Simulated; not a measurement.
TePtSe:

```
CELL_PARAMETERS angstrom
3.90767 0.00000 0.00000
-1.95383 3.38414 0.00000
0.00000 0.00000 5.34242
ATOMIC_POSITIONS crystal
Pt 0.33333 0.66667 0.99249
Se 0.66667 0.33333 0.75490
Te 0.00000 0.00000 0.25261
```

The cell comes from a database or a generator and needn't be the stable form of this composition.

Base run:

| Item | Value |
| --- | --- |
| Program | unnamed code |
| Functional | PBEsol |
| Potentials or basis | built-in PAW |
| Cutoff | 420 eV |
| Density cutoff | 1680 eV |
| k mesh | 6 × 6 × 4 |
| Occupations | gaussian, width 0.05 eV |
| Spin | collinear spin, ferromagnetic start |
| Starting moments | [0.5, 0.0, 0.0] μB |
| Hubbard terms | Pt d U = 6 eV |

Its results: band gap on the k mesh none (metal or under the smearing width); pressure -2.1 GPa; net moment 0.00 μB per cell; largest force 0.139 eV/Å.

Task: The run is repeated on the same cell with these changes: functional from PBEsol to LDA; hubbard terms from Pt d U = 6 eV to Pt d U = 5 eV. What comes out?

Result: Band gap on the k mesh none (metal or under the smearing width); pressure -4.3 GPa; net moment 0.00 μB per cell; largest force 0.072 eV/Å.

Several settings changed at once, so the effect can't be laid on one alone.

Caveats: the magnetic or orbital state may not be the lowest; the PAW data sets come from PBE, with cores solved anew for the run's functional, which leaves a small shift of forces and pressure.

Not every run made on this cell is shown here.

Wall time of the runs with 3 atoms in the input: LDA+U single point, 11 s; PBEsol+U single point, 12 s. They ran on 2 threads of Intel Xeon Platinum 8259CL (Skylake/Cascade Lake). Launch command: `dft run input.yaml --threads 2 --pin off --max-ram 5632MiB --backend cpu --events-out ev --progress --plain --runs-dir out`. Each time covers all that its run computed. The hosts were shared with other jobs. The program was a development build.
